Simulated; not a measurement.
Runs of the program on CaF2. It takes space group P4/mmm (No. 123, tetragonal). The conventional cell has a = 3.750 Å, b = 3.750 Å, c = 3.023 Å, α = 90.00°, β = 90.00°, γ = 90.00°. Ca (site symmetry 4/mmm) is surrounded by 8 F at 2.41 Å. F (site symmetry mmm) is surrounded by 4 Ca at 2.41 Å and 4 F at 2.65 Å. The cell comes from a database or a generator and needn't be the stable form of this composition.

```tsv
task	level	cell	k mesh	cutoff (eV)	points for each segment of the path	mesh quality	gap on the mesh (eV)	pressure (GPa)	V0 of scaled cells (Å³/atom)	B0 (GPa)
equation of state	r2SCAN	as given	7 × 7 × 9	500	-	not flagged	-	-	13.58	87
equation of state	PBEsol	as given	7 × 7 × 9	420	-	not flagged	-	-	13.45	(b)
band structure	LDA	as given	7 × 7 × 9	420	14	not flagged	4.96	-8.1	-	-
band structure	r2SCAN	as given	7 × 7 × 9	500	14	not flagged	5.87	-3.3	-	-
band structure	PBEsol	as given	7 × 7 × 9	420	14	not flagged	5.10	-3.9	-	-
band structure	PBE0	as given	4 × 4 × 6	420	4	not flagged	(a)	-2.2	-	-
relaxation of cell and atoms	PBE0	relaxed	4 × 4 × 4	420	-	coarse	8.27	0.0	-	-
```

Alike in all rows: potentials or basis built-in PAW; no spin polarisation; smearing fermi-dirac 0.05 eV.

**Question.** Estimate the missing entries.

**Answer.** (a) 8.26; (b) 85.

Caveats: some runs use coarse meshes; the PAW data sets come from PBE, with cores solved anew for the run's functional, which leaves a small shift of forces and pressure (some runs); the k mesh misses the band edges, so the gap on the mesh is wider than the one along the path (some runs); the cell was scaled at fixed shape and fractional positions, which overstates the stiffness of a crystal with free parameters, most of all of layers and chains (some runs); the PAW data sets were made with another functional, which shifts forces and pressure a little (some runs); the thresholds are loose for stress (some runs); the plane-wave basis is chosen anew once the cell has moved, so the energies of steps on either side of that aren't comparable (some runs).

Runs at the PBE level aren't shown here.

Wall times with 3 atoms in the input: PBEsol band structure, 4.8 s on one thread; LDA band structure, 5.8 s on one thread; r2SCAN band structure, 8.3 s on one thread; PBEsol equation of state, 15 s on one thread; r2SCAN equation of state, 28 s on one thread; PBE0 cell relaxation, 74 s on 2 threads; PBE0 band structure, 2.1 min on 2 threads. They ran on Intel Xeon at 2.3 GHz or Intel Xeon at 2.7 GHz. Launch command of the longest: `dft run input.yaml --threads 2 --pin off --max-ram 5632MiB --backend cpu --events-out ev --progress --plain --runs-dir out`. This isn't a like-for-like benchmark. The hosts were shared, and the program was a development build.
